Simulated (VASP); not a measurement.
**K$_{2}$PtC$_{2}$ (strained database structure), PBE single-point calculation: the unnamed code's output and VASP's**

```
K Pt C
1.0
     5.37700    0.00000    0.00000
    -2.68850    4.65662    0.00000
     0.00000    0.00000    5.20476
K Pt C
2 1 2
Direct
  0.33333 0.66667 0.77065
  0.66667 0.33333 0.22935
  0.00000 0.00000 0.50000
  0.00000 0.00000 0.87838
  0.00000 0.00000 0.12162
```

The unnamed code printed

```
SCF 1 converged in 7 iterations: F = -16100.931014 eV  dr2 = 1.81e-8
  greatest PAW one-centre occupation: 1.000 electrons in one spin orbital (limit 2), on the Pt atom at site 2 (counted from 0), in its partial waves of l = 0
NSCF: frozen V_eff on 7 k-points
SCF converged after 7 iterations
Free energy (F): -16100.931014 eV
Harris-Foulkes:  -16100.931014 eV  (|F-HF|=2.09e-8)
Internal energy: -16100.931014 eV  (E = F + TS)
E sigma→0 (E₀):  -16100.931014 eV
Fermi energy:    5.635771 eV
--- Per-component energies (eV) ---
  E_band       = -645.504855
  E_kinetic    = 1321.202344
  E_local      = -4767.747774  (includes V_loc(G=0)·N_el)
  E_nonlocal   = 280.063368
  E_hartree    = 1815.388786
  E_xc         = -626.966755
  E_vxc        = -749.582622  (∫ρ·V_xc dr)
  E_paw        = -11215.968271  (= ΣΔE_a)
  E_vpaw       = -360.212022  (= ΣTr[D̂ρ^β])
  E_aug_tail   = 0.000208  (compensation charges beyond the density's cutoff)
  E_ewald      = -2906.902918
  E_smearing   = -0.000000  (= −TS)
  E_closure    = 0.000000  (closes the sum)
  Σ components = -16100.931014   (vs F -16100.931014, Δ=0.00e0)
--- Forces (eV/Å), atoms counted from 1 ---
  atom   1  K     -0.00000000     0.00000000    -0.00784125
  atom   2  K      0.00000000    -0.00000000     0.00784125
  atom   3  Pt     0.00000000    -0.00000000     0.00000000
  atom   4  C     -0.00000000     0.00000000    -0.63143968
  atom   5  C      0.00000000    -0.00000000     0.63143968
  max |Σ_I F_I| component: 9.25e-18 eV/Å
--- Stress (GPa, compression-positive) ---
       -1.491997      -0.000000      -0.000000
       -0.000000      -1.491997       0.000000
       -0.000000       0.000000       1.667806
  P = ⅓ Tr σ = -0.4387 GPa (-4.387 kbar)
--- Band table (eV; the first three rows and the last of 34) ---
  k-point 0: bands = ["-91.9523", "-46.6158", "-45.9964", "-45.9964", "-25.4685", "-25.4383", "-9.1228", "-8.9803", "-8.9803", "-8.9364", "-8.8796", "-8.8796", "-8.4380", "-1.2262", "-0.0957", "2.3038", "2.3038", "2.6779", "2.6779", "2.8049", "3.7169", "3.7169", "8.3056", "9.0461", "9.9791", "9.9791", "10.3629"]
  k-point 1: bands = ["-91.9523", "-46.6158", "-45.9964", "-45.9964", "-25.4667", "-25.4399", "-9.1147", "-8.9739", "-8.9739", "-8.9536", "-8.8855", "-8.8855", "-8.3837", "-2.0187", "0.8430", "1.7515", "1.7515", "2.8488", "3.4587", "3.4587", "3.7178", "3.7178", "8.2205", "9.0619", "9.0619", "9.3235", "10.9623"]
  k-point 2: bands = ["-91.9523", "-46.6159", "-45.9964", "-45.9964", "-25.4623", "-25.4441", "-9.0927", "-8.9919", "-8.9575", "-8.9575", "-8.9012", "-8.9012", "-8.2697", "-2.8449", "1.3164", "1.3164", "2.0049", "2.9342", "3.7112", "3.7112", "4.5228", "4.5228", "7.9089", "7.9089", "8.1224", "9.8045", "10.7472"]
  k-point 33: bands = ["-91.9523", "-46.6159", "-45.9964", "-45.9964", "-25.4525", "-25.4525", "-9.0983", "-9.0809", "-9.0809", "-8.9249", "-8.8834", "-8.8834", "-8.0864", "-3.0980", "1.1247", "1.1247", "2.6595", "3.4952", "3.7379", "3.7379", "5.1333", "5.1333", "6.5316", "6.5316", "9.4202", "9.4202", "10.3622"]
```

Datasets and cutoffs are each program's own. VASP's cell holds 36 valence electrons and the unnamed code's 44. The unnamed code's stress includes a Pulay correction; VASP's doesn't.

Q: What does VASP give for the same cell and level of theory?

A: gap between bands v and c 0.84 eV; least direct gap 0.87 eV; pressure -0.4 GPa; largest force 0.71 eV/Å.

From OUTCAR

```
k-points           NKPTS =     34   k-points in BZ     NKDIM =     34   number of bands    NBANDS=     26

   NELECT =      36.0000    total number of electrons

   dimension x,y,z NGX =    40 NGY =   40 NGZ =   40
   dimension x,y,z NGXF=    80 NGYF=   80 NGZF=   80

  energy-cutoff  :      520.00
  volume of cell :      130.32
      direct lattice vectors                 reciprocal lattice vectors
     5.377002508  0.000000000  0.000000000     0.185977224  0.107374000  0.000000000
    -2.688501254  4.656620768  0.000000000     0.000000000  0.214748001  0.000000000
     0.000000000  0.000000000  5.204756910     0.000000000  0.000000000  0.192131932

 k-points in reciprocal lattice and weights: KPOINTS created by Atomic Simulation Env
   0.00000000  0.00000000  0.00000000       0.005
   0.16666667  0.00000000  0.00000000       0.028
   0.33333333  0.00000000  0.00000000       0.028
   0.50000000  0.00000000  0.00000000       0.014
   0.16666667  0.16666667  0.00000000       0.028
   0.33333333  0.16666667  0.00000000       0.056
   0.33333333  0.33333333  0.00000000       0.009
   0.00000000  0.00000000  0.16666667       0.009
   ...

 E-fermi :   1.8141

 k-point     1 :       0.0000    0.0000    0.0000
  band No.  band energies     occupation
      1     -29.3053      2.00000
      2     -29.2752      2.00000
      3     -12.9608      2.00000
      4     -12.8157      2.00000
      5     -12.8157      2.00000
      6     -12.7740      2.00000
      7     -12.7152      2.00000
      8     -12.7152      2.00000
      9     -12.2849      2.00000
     10      -5.0490      2.00000
     11      -3.9418      2.00000
     12      -1.5321      2.00000
     13      -1.5321      2.00000
     14      -1.1469      2.00000
     15      -1.1469      2.00000
     16      -1.0303      2.00000
     17      -0.0960      2.00000
     18      -0.0960      2.00000
     19       4.4695      0.00000
     20       5.2142      0.00000
     21       6.1548      0.00000
     22       6.1548      0.00000
     23       6.5353      0.00000
     24       6.5353      0.00000
     25       7.2835      0.00000
     26       7.2877      0.00000

 k-point     2 :       0.1667    0.0000    0.0000
  band No.  band energies     occupation
      1     -29.3034      2.00000
      2     -29.2769      2.00000
      3     -12.9555      2.00000
      4     -12.8320      2.00000
      5     -12.8224      2.00000
      6     -12.7814      2.00000
      7     -12.7585      2.00000
      8     -12.7107      2.00000
      9     -12.2233      2.00000
     10      -5.0417      2.00000
     11      -3.9234      2.00000
     12      -1.6605      2.00000
     13      -1.5197      2.00000
     14      -1.1603      2.00000
     15      -1.1399      2.00000
     16      -0.8074      2.00000
     17      -0.1101      2.00000
     18      -0.0754      2.00000
     19       4.0961      0.00000
     20       5.0447      0.00000
     21       5.8826      0.00000
     22       6.2651      0.00000
     23       6.6457      0.00000
     24       6.8000      0.00000
     25       7.2442      0.00000
     26       7.5483      0.00000

 k-point     3 :       0.3333    0.0000    0.0000
  band No.  band energies     occupation
      1     -29.2985      2.00000
      2     -29.2812      2.00000
      3     -12.9741      2.00000
      4     -12.8828      2.00000
      5     -12.8343      2.00000
      6     -12.8038      2.00000
      7     -12.7523      2.00000
      8     -12.7033      2.00000
      9     -12.1381      2.00000
     10      -5.0273      2.00000
     11      -3.8862      2.00000
     12      -1.7820      2.00000
     13      -1.4947      2.00000
     14      -1.1864      2.00000
     15      -1.1261      2.00000
     16      -0.4955      2.00000
     17      -0.1230      2.00000
     18      -0.0332      2.00000
     19       3.5146      0.00000
     20       4.7527      0.00000
     21       5.5138      0.00000
     22       6.4465      0.00000
     23       6.8572      0.00000
     24       6.9430      0.00000
     25       7.0465      0.00000
     26       7.6079      0.00000

 ...

  Total       -1.2102149     -1.2102149      1.4041492      0.0000000     -0.0000000      0.0000000
  in kB      -14.8785816    -14.8785816     17.2628413      0.0000000     -0.0000000      0.0000000
  external PRESSURE =      -4.1647740 kB  Pullay stress =       0.0000000 kB

 POSITION                                       TOTAL-FORCE (eV/Angst)
 -----------------------------------------------------------------------------------
      0.00000      3.10441      4.01107         0.000000     -0.000000     -0.009486
      2.68850      1.55221      1.19369        -0.000000      0.000000      0.009486
      0.00000      0.00000      2.60238        -0.000000     -0.000000      0.000000
      0.00000      0.00000      4.57175        -0.000000     -0.000000     -0.708714
      0.00000      0.00000      0.63300        -0.000000      0.000000      0.708714
 -----------------------------------------------------------------------------------
    total drift:                                0.000000     -0.000000     -0.000000

  FREE ENERGIE OF THE ION-ELECTRON SYSTEM (eV)
  ---------------------------------------------------
  free  energy   TOTEN  =       -27.1066317480 eV

  energy  without entropy=      -27.1066317480  energy(sigma->0) =      -27.10663175
```

Cost: the PBE single point behind this (5 atoms in its input) took 2.2 min (wall time) on one MPI rank of Intel Xeon Platinum 8488C. Launch command: `mpirun -np 1 vasp_std`. The host was shared with other jobs, which can slow a run.
